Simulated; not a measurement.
# Two runs on ScRu

Structure from Materials Project entry mp-30867 (possibly hypothetical), not relaxed further. The listed cell was then made from it by scaling, straining or moving an atom.

First run: DFT, LDA, all-electron LAPW, scalar-relativistic.

Command: `dft run input.yaml --threads 1 --pin off --max-ram 2048MiB --backend cpu --events-out ev --progress --plain --runs-dir out` The run took 30 s on 1 thread of Arm Neoverse V2 (shared host).

```yaml
crystal:
  lattice:
    - [3.26250417, 0.0, 0.0]
    - [0.0, 3.26250417, 0.0]
    - [0.0, 0.0, 3.1985335]
  atoms:
    - { symbol: Sc, position: [0.5, 0.5, 0.5] }
    - { symbol: Ru, position: [0.0, 0.0, 0.0] }
kpoints:
  mp_grid: { grid: [10, 10, 10] }
scf:
  occupations: { method: fermi_dirac, width: 0.08 }
hamiltonian:
  xc: lda
  pseudopotentials: { kind: all_electron, lapw: { basis_error: 0.0005 } }
output:
  forces: true
  stress: true
  eigenvalues: true
```

Result: converged; pressure -13.56 GPa; 10 SCF iterations.

Spin polarisation is left out, and whether a magnetic state lies lower isn't shown here.

A second input differs as follows:

```diff
@@ -11,6 +11,7 @@
 scf:
   occupations: { method: fermi_dirac, width: 0.08 }
+  max_iter: 50
 hamiltonian:
-  xc: lda
+  xc: scan0x
   pseudopotentials: { kind: all_electron, lapw: { basis_error: 0.0005 } }
 output:
```

Problem. What is wrong with it, and what does the program do?

Solution. The fault is an unknown functional. The run refused before any iteration. The log ends:
```
Error: YAML parse error: error: line 15 column 7: hamiltonian.xc: unknown variant `scan0x`, expected one of `lda`, `lda-pw`, `pw92`, `pbe`, `pbesol`, `rpbe`, `revpbe`, `blyp`, `pbe0`, `revpbe0`, `b3lyp`, `b3lyp5`, `hse06`, `wpbeh`, `hiss`, `lc_wpbe`, `cam_b3lyp`, `hf`, `r2scan`, `r2scanh`, `r2scan0`, `r2scan50`
  --> <input>:15:7
   |
13 |   max_iter: 50
14 | hamiltonian:
15 |   xc: scan0x
   |       ^ hamiltonian.xc: unknown variant `scan0x`, expected one of `lda`, `lda-pw`, `pw92`, `pbe`, `pbesol`, `rpbe`, `revpbe`, `blyp`, `pbe0`, `revpbe0`, `b3lyp`, `b3lyp5`, `hse06`, `wpbeh`, `hiss`, `lc_wpbe`, `cam_b3lyp`, `hf`, `r2scan`, `r2scanh`, `r2scan0`, `r2scan50`
16 |   pseudopotentials: { kind: all_electron, lapw: { basis_error: 0.0005 }…
17 | output:
   |
```
